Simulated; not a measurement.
# Zr₃Si₂: start and end of a relaxation

The cell of Zr₃Si₂ is invented: random cell by space group and Wyckoff sites (P6mm, No. 183). Its size is a rough estimate.

start.cif

```cif
data_structure
_symmetry_space_group_name_H-M 'P6mm'
_symmetry_Int_Tables_number 183
_cell_length_a 5.1718
_cell_length_b 5.1718
_cell_length_c 3.5044
_cell_angle_alpha 90.000
_cell_angle_beta 90.000
_cell_angle_gamma 120.000
_cell_volume 81.18
loop_
_atom_site_label
_atom_site_type_symbol
_atom_site_symmetry_multiplicity
_atom_site_Wyckoff_symbol
_atom_site_fract_x
_atom_site_fract_y
_atom_site_fract_z
_atom_site_occupancy
Zr1 Zr 3 c 0.50000 0.00000 0.34142 1
Si1 Si 1 a 0.00000 0.00000 0.64128 1
Si2 Si 1 a 0.00000 0.00000 0.10971 1
```

All numbers below come from DFT PBE, scalar-relativistic, plane waves, PAW. Cutoff 420 eV, Gaussian smearing, Γ-centred meshes. Cell and atoms relax first on a coarse mesh and then on a finer one. In between, the cell is made exact in the group found at 0.06 Å. In metals the finer mesh still leaves noise of several meV/atom or more. The steps can't lower the symmetry of their start. No spin polarisation in the relaxation; trial moments died out in a coarse test.

end.cif

```cif
data_structure
_symmetry_space_group_name_H-M 'P6/mmm'
_symmetry_Int_Tables_number 191
_cell_length_a 5.5325
_cell_length_b 5.5325
_cell_length_c 4.7052
_cell_angle_alpha 90.000
_cell_angle_beta 90.000
_cell_angle_gamma 120.000
_cell_volume 124.73
loop_
_atom_site_label
_atom_site_type_symbol
_atom_site_symmetry_multiplicity
_atom_site_Wyckoff_symbol
_atom_site_fract_x
_atom_site_fract_y
_atom_site_fract_z
_atom_site_occupancy
Zr1 Zr 3 f 0.50000 0.00000 0.00000 1
Si1 Si 2 e 0.00000 0.00000 0.24792 1
```

The symmetry goes from P6mm (No. 183) to P6/mmm (No. 191). The volume per atom grows by 53.7 %, from 16.2 to 24.9 Å³. The shortest distance goes from 1.64 Å (Si–Si) to 2.33 Å (Si–Si). The energy falls by about 1.8 eV/atom (the start's value is from the coarse mesh). The end is written in a standard setting, so origin, axes and order of atoms can differ from the start's.

For Zr₃Si₂, the volume per atom is 24.95 Å³ and the density is 4.39 g/cm³. The formation energy is +0.47 eV/atom. The gap on the 12×12×8 mesh of the 5-atom cell is 0 eV (a metal).

Formation energies are uncorrected and refer to the elements' standard structures at the same level. It can't be a ground state, since the elements alone are lower.

The last run used Gaussian smearing of 0.10 eV. Symmetry constrained the relaxation, so the result can be a saddle point. In all, the 3 runs took 2.9 min on 1 thread of AMD EPYC 7R43 64-Core Processor (Zen 3), with other jobs on the host. Another cell of Zr3Si2 relaxed alike, in P4/mbm (a Materials Project cell), lies 1.37 eV/atom lower, so this cell isn't the stable form at this level.
